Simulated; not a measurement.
# SnAu: how settings move the results

The task here is to estimate one member of a computed series from the others.

The COD entry's cell or inner coordinates are ideal or old and differ from later refinements, so a difference from it is no clean test against experiment.

Method: DFT r2SCAN, scalar-relativistic, plane waves, PAW.

2 further runs of the same task are left out: 1 for a known fault of the program, 1 set aside as unsound or not needed. Runs told in other sessions of the task aren't counted.

**The structure to begin with**

The structure is hexagonal, space group P6_3/mmc (No. 194). The conventional cell has a = 4.314 Å, b = 4.314 Å, c = 5.512 Å, α = 90.00°, β = 90.00°, γ = 120.00°. Around Sn (site symmetry -6m2) lie 6 Au at 2.85 Å. Around Au (site symmetry -3m) lie 2 Au at 2.76 Å and 6 Sn at 2.85 Å.

Structure file:

```
CELL_PARAMETERS angstrom
4.31400 0.00000 0.00000
-2.15700 3.73603 0.00000
0.00000 0.00000 5.51200
ATOMIC_POSITIONS crystal
Sn 0.33333 0.66667 0.25000
Sn 0.66667 0.33333 0.75000
Au 0.00000 0.00000 0.00000
Au 0.00000 0.00000 0.50000
```

The structure comes from the Crystallography Open Database; it is used as listed.

**The base input**

input.yaml reads:

```yaml
crystal:
  lattice:
    - [4.3139984447, 0.0, 0.0]
    - [-2.1569992223, 3.736032245, 0.0]
    - [0.0, 0.0, 5.512]
  atoms:
    - { symbol: Sn, position: [0.3333333333, 0.6666666667, 0.25] }
    - { symbol: Sn, position: [0.6666666667, 0.3333333333, 0.75] }
    - { symbol: Au, position: [0.0, 0.0, 0.0] }
    - { symbol: Au, position: [0.0, 0.0, 0.5] }
basis:
  ecutwfc: 500
kpoints:
  mp_grid: { grid: [12, 12, 8] }
hamiltonian:
  xc: r2scan
scf:
  occupations: { method: gaussian, width: 0.1 }
output:
  forces: true
  stress: true
  eigenvalues: true
  populations: true
```

Its results, from an earlier run: -9601.1953 eV/atom at zero smearing, pressure 3.44 GPa, largest force 0.000 eV/Å, no gap on the mesh, in 6 SCF cycles and 52 s.

The first run:

input.yaml reads:

```yaml
crystal:
  lattice:
    - [4.3139984447, 0.0, 0.0]
    - [-2.1569992223, 3.736032245, 0.0]
    - [0.0, 0.0, 5.512]
  atoms:
    - { symbol: Sn, position: [0.3333333333, 0.6666666667, 0.25] }
    - { symbol: Sn, position: [0.6666666667, 0.3333333333, 0.75] }
    - { symbol: Au, position: [0.0, 0.0, 0.0] }
    - { symbol: Au, position: [0.0, 0.0, 0.5] }
basis:
  ecutwfc: 500
kpoints:
  mp_grid: { grid: [1, 1, 1] }
hamiltonian:
  xc: r2scan
scf:
  occupations: { method: gaussian, width: 0.1 }
output:
  forces: true
  stress: true
  eigenvalues: true
```

Started as:

```console
> dft run input.yaml --threads 1 --pin off --max-ram 2560MiB --backend cpu --events-out ev --progress --plain --runs-dir out
```

Among the steps run: K-point mesh: 1×1×1; K-point mesh: 3×3×1; K-point mesh set to 3×3×2; K-point mesh: 6×6×4; K-point mesh set to 6×6×6; K-point mesh: 12×12×6; K-point mesh set to 12×12×10; K-point mesh: 18×18×12.

One of the session's tables, all rows but one given; the rest of the session is left out.

| mesh | ΔE (meV/atom) | pressure (GPa) |
| --- | --- | --- |
| 1×1×1 | 2390 | 17.55 |
| 3×3×1 | 494 | 1.80 |
| 3×3×2 | ? | ? |
| 6×6×4 | 1.93 | 3.41 |
| 6×6×6 | 4.40 | 3.65 |
| 12×12×6 | -0.21 | 3.22 |
| 12×12×8 | -0.11 | 3.44 |
| 12×12×10 | 0.27 | 3.42 |
| 18×18×12 | 0.00 | 3.43 |

Estimate the missing values for 3×3×2.

The run gave: ΔE (meV/atom): 63.9; pressure (GPa): 4.47. In the column «ΔE (meV/atom)» it lies between 6×6×6 (4.40) and 3×3×1 (494).

To keep in mind: The error changes sign along the series, since a k mesh isn't variational, and a metal needs dense meshes to resolve its Fermi surface.

Timing: 9 of the runs behind this (r2SCAN single point; inputs of 4 atoms) needed 3.3 s to 1.9 min of wall time each (median 16 s), on one thread of Arm Neoverse V1 or Intel Xeon Platinum 8259CL (Skylake/Cascade Lake). The hosts were shared with other jobs. The program was a development build.
